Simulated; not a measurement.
Slab: WSeS, a slab with vacuum.

```
W Se S
1.0
     3.24783    0.00000    0.00000
    -1.62392    2.81270    0.00000
     0.00000    0.00000   22.77338
W Se S
2 2 2
Direct
  0.33333 0.66667 0.45132
  0.00000 0.00000 0.15055
  0.00000 0.00000 0.37720
  0.00000 0.00000 0.52538
  0.33333 0.66667 0.21810
  0.33333 0.66667 0.08305
```

A run of the program on this cell left the log below. Logs are shortened: lines on timing, memory, paths and dates and some standing lists are left out, and cuts for length are marked.

```text
Warning: RAYON_NUM_THREADS=2 ignored (pool sized by the plan → 2); use --threads N
Engine: dft, x86_64-unknown-linux-gnu
Pseudopotentials: kind: paw
Pseudopotential: W, paw, valence charge 14, recommended cutoff 420 eV (normal), W.paw
Pseudopotential: Se, paw, valence charge 16, recommended cutoff 420 eV (normal), Se.paw
Pseudopotential: S, paw, valence charge 6, recommended cutoff 420 eV (normal), S.paw
Functional definition: PBE
  parameter kappa = 0.804
  parameter beta = 0.06672455060314922
  exchange = pbe_x(kappa = kappa, mu = beta*pi^2/3)
  correlation = pbe_c(beta = beta)
Crystal: 6 atoms, lattice volume = 208.039 Å³
Basis set: ecut = 420 eV, 4157 PW (Γ), exchange–correlation on 48×48×320 points (8 copies of the dense FFT grid, shifted against one another)
Bands: 44, of which v1, the nominal top of the filled ones, is band 36 counted from 1 (35 counted from 0)
Symmetry: 6 space group operations
k-points: 42 of 128 (irreducible under 2 space group operations, time reversal used)
Non-local potential: W, projectors of the file, l = 0: 3, l = 1: 2, l = 2: 2, l = 3: 1
Non-local potential: Se, projectors of the file, l = 0: 2, l = 1: 2, l = 2: 3, l = 3: 1
Non-local potential: S, projectors of the file, l = 0: 2, l = 1: 2, l = 2: 2
PAW form: soft (Blöchl's): semilocal exchange-correlation on the pseudo side does not see the compensation charge
PAW one-centre angular grid: W, 590 points (default); XC on 64 Gauss nodes
PAW one-centre angular grid: Se, 590 points (default); XC on 64 Gauss nodes
PAW one-centre angular grid: S, 110 points (default); XC on 64 Gauss nodes
Initial density: superposition of atomic densities (neutral atoms: chi_scale 0, normalization atom), corrected by the library's trained network
Initial wavefunctions: pseudopotential atomic-orbital guess
Functional: x = pbe(κ = 0.804, μ = 0.2195149727645171), c = pbe(β = 0.06672455060314922)
SCF iter   1: F=—  HF=-33515.998493 eV  |F-HF|=—  |Δ(HF+E_count)|=         —  Δρ=3.85e-3  dr2=4.34e-2  ethr=1.77e-3  ⟨swp⟩=5.5  Hψ=6698  notcnv=0  defer=215
preconditioner: auto → Resta (q_TF=auto, 2.286 Å⁻¹)  ε∞=4.3  [insulator: Δε(μ)=1.224 eV  Ē_g=8.496 eV  n_scr=34 (ndim 8)  ℏωp=15.4 eV  f_vac=0.434  ε∞_Penn≈4.3  vacuum switching on, ρ_ref=5.2e-3 e/Å³]
SCF iter   2: F=—  HF=-33516.005166 eV  |F-HF|=—  |Δ(HF+E_count)|=   6.67e-3  Δρ=2.11e-3  dr2=8.07e-3  ethr=6.02e-5  ⟨swp⟩=3.1  Hψ=3085  notcnv=0  defer=252
SCF iter   3: F=—  HF=-33516.007762 eV  |F-HF|=—  |Δ(HF+E_count)|=   2.60e-3  Δρ=1.20e-3  dr2=1.77e-3  ethr=1.12e-5  ⟨swp⟩=2.4  Hψ=2267  notcnv=0  defer=252
SCF iter   4: F=—  HF=-33516.009367 eV  |F-HF|=—  |Δ(HF+E_count)|=   1.60e-3  Δρ=6.06e-4  dr2=1.22e-3  ethr=2.46e-6  ⟨swp⟩=2.0  Hψ=2508  notcnv=0  defer=252
SCF iter   5: F=—  HF=-33516.009553 eV  |F-HF|=—  |Δ(HF+E_count)|=   1.87e-4  Δρ=1.49e-4  dr2=6.98e-5  ethr=1.70e-6  ⟨swp⟩=2.0  Hψ=2185  notcnv=0  defer=252
SCF iter   6: F=—  HF=-33516.009574 eV  |F-HF|=—  |Δ(HF+E_count)|=   2.09e-5  Δρ=3.71e-5  dr2=8.74e-6  ethr=9.70e-8  ⟨swp⟩=2.3  Hψ=2856  notcnv=0  defer=190
SCF iter   7: F=—  HF=-33516.009573 eV  |F-HF|=—  |Δ(HF+E_count)|=   1.19e-6  Δρ=2.19e-5  dr2=1.91e-6  ethr=1.21e-8  ⟨swp⟩=2.2  Hψ=3193  notcnv=0  defer=124
SCF iter   8: F=—  HF=-33516.009480 eV  |F-HF|=—  |Δ(HF+E_count)|=   9.31e-5  Δρ=1.34e-5  dr2=1.12e-6  ethr=2.65e-9  ⟨swp⟩=2.2  Hψ=2494  notcnv=0  defer=105
SCF iter   9: F=—  HF=-33516.009480 eV  |F-HF|=—  |Δ(HF+E_count)|=   8.08e-8  Δρ=2.88e-6  dr2=4.00e-8  ethr=1.56e-9  ⟨swp⟩=2.0  Hψ=2286  notcnv=0  defer=105
[... 79 lines left out ...]
        -0.00000    0.64309    0.00000
        -0.00000   -0.00000    0.08273
    site 3:
         0.64168   -0.00000    0.00000
        -0.00000    0.64168   -0.00000
         0.00000    0.00000    0.08422
    site 4:
         0.23311   -0.00000   -0.00000
        -0.00000    0.23311    0.00000
        -0.00000   -0.00000    0.07211
    site 5:
         0.23914   -0.00000    0.00000
        -0.00000    0.23914    0.00000
         0.00000   -0.00000    0.05032
  Z* charge neutrality: 1.169e-2 e pre-enforcement
  solved inside a basis spanned on kpoints, on 8×8×2 k-points, its susceptibility summed on 14×14×2: ε∞ is read to err by 4.3e-2, Z* by 2.1e-2 e (field_mesh: kpoints solves on kpoints); Z* is corrected for what the basis lacks
  optical modes at Γ without the LO–TO term, one row a degenerate level:
      ω (cm⁻¹)  modes    IR ((D/Å)²/amu)
          7.79      2             0.0000
         13.65      1             0.0000
        174.24      2             0.0000
        248.27      2             0.8973
        249.24      1             0.0000
        285.32      2             0.0000
        311.16      1             0.0078
        340.24      2             0.2162
        410.35      1             0.0002
        420.99      1             0.0070
  optical modes at Γ + LO–TO along q̂ = [1.0000, 0.0000, 0.0000]:
      ω (cm⁻¹)  modes    IR ((D/Å)²/amu)
          7.79      1             0.0000
          7.79      1             0.0000
         13.65      1             0.0000
        174.24      1             0.0000
[... 25 lines left out ...]
        340.44      1             0.1103
        410.35      1             0.0002
        420.99      1             0.0070
  optical modes at Γ + LO–TO along q̂ = [0.0000, 0.0000, 1.0000]:
      ω (cm⁻¹)  modes    IR ((D/Å)²/amu)
          7.79      2             0.0000
         13.65      1             0.0000
        174.24      2             0.0000
        248.27      2             0.8973
        249.24      1             0.0000
        285.32      2             0.0000
        311.23      1             0.0078
        340.24      2             0.2162
        410.35      1             0.0002
        421.04      1             0.0070
```

Question: What input gives this log?

Answer: Phonons with PBE, no spin polarisation. The files as run (others can give the same):

input.yaml
```yaml
crystal:
  lattice:
    - [3.2478306547, 0.0, 0.0]
    - [-1.6239153274, 2.8127038542, 0.0]
    - [0.0, 0.0, 22.77338267]
  atoms:
    - { symbol: W, position: [0.3333333333, 0.6666666667, 0.4513228] }
    - { symbol: W, position: [0.0, 0.0, 0.15054715] }
    - { symbol: Se, position: [0.0, 0.0, 0.37720394] }
    - { symbol: Se, position: [0.0, 0.0, 0.52538137] }
    - { symbol: S, position: [0.3333333333, 0.6666666667, 0.21810246] }
    - { symbol: S, position: [0.3333333333, 0.6666666667, 0.08304627] }
hamiltonian:
  xc: pbe
  pseudopotentials: { kind: paw }
kpoints:
  mp_grid: { grid: [8, 8, 2] }
scf:
  occupations: { method: fixed }
phonons:
  method: dfpt
  dielectric: true
  rigid_motions: translations
```

Potentials or basis: built-in PAW.
The run is started by
```sh
$ dft run input.yaml --threads 2 --pin off --max-ram 5632MiB --backend cpu --events-out ev --progress --plain --runs-dir out
```
